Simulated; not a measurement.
## CaS (Oldhamite): the effect of functional

Crystal: CaS (Oldhamite).

```
Ca S
1.0
     0.00000    2.78496    2.78496
     2.78496    0.00000    2.78496
     2.78496    2.78496    0.00000
Ca S
1 1
Direct
  0.00000 0.00000 0.00000
  0.50000 0.50000 0.50000
```

The cell isn't the ideal one: volume scaled by 0.94.

Alike in all runs:

| Quantity | Value |
| --- | --- |
| Program | unnamed code |
| Task | single point |
| Potentials or basis | all-electron LAPW, scalar-relativistic |
| Cutoff | 174 eV (chosen from the basis error) |
| Basis error allowed | 0.001 eV/atom |
| k mesh | 8 × 8 × 8 |
| Occupations | fermi-dirac, width 0.05 eV |
| Spin | no spin polarisation |

```csv
functional,gap on the mesh (eV),pressure (GPa)
LDA,1.98,-0.2
PBEsol,?,?
r2SCAN,2.63,4.7
```

**Question.** What does the run with functional PBEsol give?

**Answer.** gap on the mesh 2.07 eV; pressure 2.2 GPa.

A k mesh can miss the band edges.

Runs at the PBE level aren't shown here.

Wall-clock times with 2 atoms in the input: LDA single point, 3.4 s; PBEsol single point, 3.5 s; r2SCAN single point, 4.9 s. They ran on one thread of AMD EPYC 7R43 (Zen 3). The times give a sense of scale, and aren't a controlled comparison. The hosts were shared with other jobs. The program was a development build.
